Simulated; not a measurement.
Input and command of a plane-wave DFT calculation:

```yaml
crystal:
  lattice:
    - [5.6216064984, 0.0, 0.0]
    - [0.0, 5.6216064984, 0.0]
    - [0.0, 0.0, 5.5515116543]
  atoms:
    - { symbol: Cs, position: [0.0, 0.0, 0.0] }
    - { symbol: Ge, position: [0.5, 0.5, 0.5] }
    - { symbol: Br, position: [0.5, 0.5, 0.0] }
    - { symbol: Br, position: [0.5, 0.0, 0.5] }
    - { symbol: Br, position: [0.0, 0.5, 0.5] }
basis:
  ecutwfc: 420
kpoints:
  mp_grid: { grid: [6, 6, 6] }
hamiltonian:
  xc: pbe
scf:
  occupations: { method: gaussian, width: 0.02 }
output:
  forces: true
  stress: true
  eigenvalues: true
relax:
  adjacent_minimum: "off"
  f_tol: 0.008
  max_steps: 40
  cell: { stress_tol: 0.015, fix: [c, angles] }
```

```bash
dft run input.yaml --threads 1 --pin off --max-ram 2560MiB --backend cpu --events-out ev --progress --plain --runs-dir out
```

Processor: Arm Neoverse V2, 1 thread, on a host shared with other jobs.

Task: Estimate time, memory and problem size.

Result: About 22 s on 1 thread of Arm Neoverse V2, on a shared host, peak memory 0.49 GiB. It solves 27 bands at 40 k points (the mesh reduced by the symmetry that the task leaves, which can be less than the crystal's) with about 3407 plane waves (on the last cell), in 13 SCF iterations over 2 ionic steps.
